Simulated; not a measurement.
**RbAu: strain energy, fitted**

RbAu, Pm-3m, a = 4.098 Å. The structure is a COD entry; whether it is the stable form wasn't checked. The program: r2SCAN, PAW, 500 eV, Γ-centred 10×10×10 mesh on 2 atoms, Gaussian smearing 0.02 eV; no spin polarisation. Series: uniaxial strain along c, with a, b and atoms relaxed; x is the strain in per cent. y is the free energy over the unstrained cell, V0 = 34.410 Å³/atom.

```
x (%) y (meV/atom)
 -4.5             ?
 -3.0          1.77
 -1.5          0.44
  0.0          0.00
  1.5          0.47
  3.0          1.83
  4.5          4.09
```

**Question.** Fit y = c2 x² + c3 x³ to the other rows, turn c2 into a modulus, and predict the missing energy.

**Answer.** Least squares on the rows shown. y = 0.1992 x² + 0.0006930 x³. In eV per unit strain² c2 is 1.992; this is Young's modulus along the axis (E = ½ Y V0 ε²): 2 × 1.992 × 160.2 / (34.410) = 18.5 GPa. At x = -4.5 the fit asked for gives 3.97 meV/atom. The run gave 3.98 meV/atom, so the fit is 0.01 meV/atom too low, within the rms miss on the fitted rows (0.01 meV/atom).

Spin–orbit coupling is left out, which can shift energies with elements as heavy as these.

Cost: 14 of the runs behind this (inputs of 2 atoms) took 9.4 to 79 s of wall time each (median 28 s), on one thread (processor not recorded). Among them: r2SCAN single point, 9.4 s; r2SCAN cell relaxation (6 runs), 43 to 79 s each. This isn't a like-for-like benchmark. The program was a development build.
